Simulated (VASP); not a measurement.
**ZrS3 in VASP: convergence with ENAUG**

Input of the first run (ENAUG 300); the others differ in this setting and in those tied to it:

The input INCAR:

```
SYSTEM = ZrS3
PREC = Medium
ENCUT = 900
EDIFF = 1E-7
ISMEAR = 0
SIGMA = 0.02
LREAL = .FALSE.
LASPH = .TRUE.
NELM = 100
ALGO = Fast
ISIF = 2
LWAVE = .FALSE.
LCHARG = .FALSE.
GGA = PE
ENAUG = 300
```

The input KPOINTS:

```
regular mesh
0
G
  4 5 3
  0 0 0
```

Contents of POSCAR:

```
ZrS3
1.0
    5.1784842734      0.0000000000      0.0000000000
    0.0000000000      3.6516246600      0.0000000000
   -1.1882176588      0.0000000000      9.1208161970
Zr S
2 6
Direct
    0.7154800000      0.2442380000      0.3484110000
    0.2886060000      0.7501840000      0.6529390000
    0.4742820000      0.7500500000      0.1771530000
    0.5231680000      0.2508240000      0.8239320000
    0.7607330000      0.7523430000      0.5532060000
    0.2382180000      0.2489150000      0.4450700000
    0.1255830000      0.2533160000      0.8242360000
    0.8750390000      0.7502270000      0.1733850000
```

Potentials or basis: VASP PAW PBE potentials, release 64 (Zr_sv, S_h).

Run with:

```sh
$ cat potpaw_PBE.64/Zr_sv/POTCAR potpaw_PBE.64/S_h/POTCAR > POTCAR
$ mpirun -np 1 vasp_std > vasp.out
```

The cell isn't the ideal one: atoms moved at random, drawn with an rms of 0.02 Å.

The cell comes from a database or a generator and needn't be the stable form of this composition.

Hardware: 1 thread of Intel(R) Xeon(R) 6975P-C (Granite Rapids), with other jobs on the host.

| ENAUG | energy less the tightest run, at zero smearing (meV/atom) | SCF cycles | CPU time (s) | peak memory (GiB) |
| --- | --- | --- | --- | --- |
| 300 | -0.10 | 30 | 280 | 0.4 |
| 400 | -0.10 | 30 | 280 | 0.39 |
| 500 | -0.10 | 30 | 290 | 0.4 |
| 700 | -0.06 | 29 | 270 | 0.4 |
| 900 | -0.05 | 30 | 290 | 0.42 |
| 1200 | -0.02 | 30 | 290 | 0.43 |
| 1600 | 0.00 | 30 | 300 | 0.46 |

Against the tightest run, the energy stays within 1 meV/atom from 300 on. The tightest run that finished is the yardstick and may itself not be fully converged.
